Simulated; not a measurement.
**Sensitivity of the gradients in NbPO5 to the input**

This input was run with an electronic-structure code:

```yaml
crystal:
  lattice:
    - [6.4035, 0.0, 0.0]
    - [0.0, 6.4035, 0.0]
    - [0.0, 0.0, 4.1281]
  atoms:
    - { symbol: Nb, position: [0.5, 0.0, 0.7815] }
    - { symbol: Nb, position: [0.0, 0.5, 0.2185] }
    - { symbol: P, position: [0.5, 0.5, 0.5] }
    - { symbol: P, position: [0.0, 0.0, 0.5] }
    - { symbol: O, position: [0.5, 0.0, 0.2046] }
    - { symbol: O, position: [0.0, 0.5, 0.7954] }
    - { symbol: O, position: [0.0, 0.1943, 0.2876] }
    - { symbol: O, position: [0.3057, 0.5, 0.2876] }
    - { symbol: O, position: [0.0, 0.8057, 0.2876] }
    - { symbol: O, position: [0.6943, 0.5, 0.2876] }
    - { symbol: O, position: [0.5, 0.3057, 0.7124] }
    - { symbol: O, position: [0.8057, 0.0, 0.7124] }
    - { symbol: O, position: [0.5, 0.6943, 0.7124] }
    - { symbol: O, position: [0.1943, 0.0, 0.7124] }
kpoints:
  mp_grid: { grid: [1, 1, 2] }
scf:
  occupations: { method: fermi_dirac, width: 0.02 }
hamiltonian:
  xc: pbe
  pseudopotentials: { kind: paw }
  dispersion: d3bjatm
output:
  forces: true
  stress: true
  populations: true
  efg:
    quadrupole_moments_barn: { Nb: -0.32, O: -0.02558 }
    contact_densities: true
```

```sh
dft run input.yaml --threads 1 --pin off --max-ram 2560MiB --backend cpu --events-out ev --progress --plain --runs-dir out
```

It converged. Of its output the block on the nuclei alone is shown, without the SCF iterations, energies, forces and stress (one atom of each set):

```
--- PAW observables at the nuclei: V_zz in 10²¹ V/m², potentials from the cell's mean, atoms counted from 1 ---
  atom   1  Nb V_zz =    +2.676510   η = 0.0000   by run symmetry: allowed   C_q = -20.7097 MHz
            electrostatic potential = -6131.087873 V   contact ρ = 540924.714274 e/Å³
  atom   3  P  V_zz =    +4.205250   η = 0.0000   by run symmetry: allowed
            electrostatic potential = -1490.157395 V   contact ρ = 16003.850914 e/Å³
  atom   5  O  V_zz =    -1.820224   η = 0.0000   by run symmetry: allowed   C_q = +1.1258 MHz
            electrostatic potential = -622.688966 V   contact ρ = 2158.438725 e/Å³
  atom   7  O  V_zz =    +8.042687   η = 0.0922   by run symmetry: allowed   C_q = -4.9746 MHz
            electrostatic potential = -621.892357 V   contact ρ = 2154.746720 e/Å³
```

Q: Can these gradients be trusted, and how do they compare with a run on standard settings?

A: Not as converged values. Against the standard input the change is `hamiltonian.dispersion`: not typed → d3bjatm; `kpoints.mp_grid.grid`: [4, 4, 6] → [1, 1, 2]. A site carries the number of its first atom; V_zz in 10²¹ V/m².

| site | V_zz standard | η standard | V_zz here | η here |
| --- | --- | --- | --- | --- |
| Nb | 1.93 | 0.00 | 2.68 | 0.00 |
| P | 1.24 | 0.00 | 4.21 | 0.00 |
| O5 | -0.56 | 0.00 | -1.82 | 0.00 |
| O7 | 9.59 | 0.01 | 8.04 | 0.09 |

The largest change of V_zz is on P, from 1.24 to 4.21. The dispersion term itself leaves the density as it is. At these positions the changed run has forces up to 1.6 eV/Å, so its atoms aren't at their own equilibrium. SCF iterations: 8 and 8. In the changed run the k-mesh is coarser than the standard one, so its values aren't converged ones.

On the reference run: The calculated pressure of 8 GPa (PBE) comes partly from the unrelaxed atoms: it is 4.8 GPa once they are relaxed in the same cell. The largest force is 0.6 eV/Å, so the atoms aren't at the calculated equilibrium and relaxing them would move these values. Without spin–orbit coupling (the program notes it for Nb) the gradients can shift by some per cent, and by up to a factor of two, as the program warns.

Time and hardware: 3 timed runs behind this (inputs of 14 atoms) needed 8 to 95 s of wall time each, on one thread of Intel Xeon Platinum 8488C (Sapphire Rapids). The hosts were shared, and the program was a development build.
